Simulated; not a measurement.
The system is ReSe2.

```
Re Se
1.0
     6.60650    0.00000    0.00000
    -3.25054    5.88107    0.00000
    -1.73319   -1.20207    6.38798
Re Se
4 8
Direct
  0.25260 0.69730 0.50570
  0.74740 0.30270 0.49430
  0.69620 0.69800 0.50630
  0.30380 0.30200 0.49370
  0.01070 0.87790 0.29110
  0.98930 0.12210 0.70890
  0.01700 0.63800 0.77800
  0.98300 0.36200 0.22200
  0.51250 0.64000 0.77720
  0.48750 0.36000 0.22280
  0.51070 0.87790 0.29110
  0.48930 0.12210 0.70890
```

Base run:

```yaml
Program: an electronic-structure code
Functional: RPBE
Potentials_or_basis: built-in PAW
Cutoff: "420 eV (not typed: the program's choice for these potentials)"
k_mesh: 5 × 5 × 4
Occupations: fermi-dirac, width 0.05 eV
Spin: no spin polarisation
```

Its results: band gap on the k mesh 0.74 eV, indirect (least direct gap 0.90 eV); pressure 9.7 GPa; largest force 3.067 eV/Å.

Task: After a change of settings the same cell gave: band gap on the k mesh 0.70 eV, indirect (least direct gap 0.88 eV); pressure 2.4 GPa; largest force 2.553 eV/Å. Which change was it?
A. functional from RPBE to PBE; occupations from fermi-dirac, width 0.05 eV to gaussian, width 0.012 eV
B. functional from RPBE to LDA
C. functional from RPBE to PBEsol

Result: C.

PBEsol binds more tightly than RPBE, so the same cell stands under less pressure.

Caveats: spin-orbit coupling is left out, which moves the levels of the heavy elements; the PAW data sets come from PBE, with cores solved anew for the run's functional, which leaves a small shift of forces and pressure; forces of over 1 eV/Å show positions far from the minimum, so gaps and moduli don't describe the material at rest.

Wall times with 12 atoms in the input: PBE single point, 35 s; PBEsol band structure, 68 s; RPBE band structure, 73 s; LDA band structure, 1.7 min. They ran on 4 threads of Intel Xeon at 2.5 GHz (Skylake/Cascade Lake). Launch command: `dft run input.yaml --threads 4 --pin off --max-ram 11264MiB --backend cpu --events-out ev --progress --plain --runs-dir out`. The times give a sense of scale, and aren't a controlled comparison. The hosts were shared with other jobs. The program was a development build.
